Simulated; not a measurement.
# NMR crystallography of CuS: given against relaxed positions

Start: a COD entry, atoms as given.

Space group Cmcm (No. 63); a = 3.7630, b = 6.5680, c = 16.2250 Å.

```
site  Wyckoff  site symmetry       x       y       z
 Cu1       4c            m2m  0.5000  0.8623  0.2500
 Cu3       8f            m..  0.5000  0.8372  0.6070
  S7       4c            m2m  0.5000  0.8068  0.7500
  S9       8f            m..  0.5000  0.5008  0.5627
```

One atom of each set is listed; the run and its k-mesh use a cell of 12 atoms with edges of 3.78, 3.78, 16.23 Å.

Computed with an electronic-structure code: DFT, PBE, plane waves and PAW, scalar-relativistic, collinear spin, 420 eV cutoff, Γ-centred 14×14×3 k-points, Fermi–Dirac smearing 0.05 eV. Start moments as typed (μB): 1 on each Cu, none on the rest.

The largest force at the start is 1.0 eV/Å. Relaxing the ions at fixed cell moves them by 0.206 Å at most (atom 1, Cu) and 0.126 Å rms. End positions:

Cu1 (0.5000, 0.8936, 0.2500)
Cu3 (0.5000, 0.8430, 0.6082)
S7 (0.5000, 0.7755, 0.7500)
S9 (0.5000, 0.5081, 0.5650)

| site | moved (Å) | first shell before | first shell after | V_zz before (10²¹ V/m²) | η before |
| --- | --- | --- | --- | --- | --- |
| Cu1 | 0.206 | 3 S at 2.17–2.18 Å | 3 S at 2.17–2.19 Å | 4.54 | 0.04 |
| Cu3 | 0.043 | 4 S at 2.28–2.33 Å | 4 S at 2.28–2.34 Å | -0.66 | 0.82 |
| S7 | 0.205 | 5 Cu at 2.17–2.33 Å | 5 Cu at 2.17–2.34 Å | 1.09 | 0.20 |
| S9 | 0.061 | 1 S at 2.03 Å, 3 Cu at 2.28–2.32 Å | 1 S at 2.11 Å, 3 Cu at 2.28–2.31 Å | 18.48 | 0.02 |

Q: What are V_zz and η after the relaxation?

A: 

```
site  V_zz after  η after  change of V_zz
 Cu1        4.24     0.21           -0.30
 Cu3        0.77     0.43               –
  S7       -0.94     0.64               –
  S9       19.30     0.05           +0.82
```

The largest change of V_zz along a kept axis is on S9, from 18.48 to 19.30. In per cent, |V_zz| changes by -7 on Cu, +4 on S (all sites that start above 2). Where |V_zz| stays above 0.1 and the axes keep their order, η moves most on Cu1, from 0.04 to 0.21. On S7, Cu3 the largest principal value lies along another axis in the second run, so the two V_zz can't be compared directly.

With no gap above 0.1 eV, as in a metal, the gradients can converge slowly in k. The start moments die out, and the run ends without spin.
Before: At this cell the principal stresses reach 6 GPa in size with PBE, which can matter for small gradients.

Timing: of two timed runs behind this (inputs of 12 atoms), the shorter took 88 s of wall time and the longer 5 min, on 4 threads of Intel Xeon 6975P-C (Granite Rapids). Launch command: `dft run input.yaml --threads 4 --pin off --max-ram 8192MiB --backend cpu --events-out ev --progress --plain --runs-dir out`. The hosts were shared with other jobs. The program was a development build.
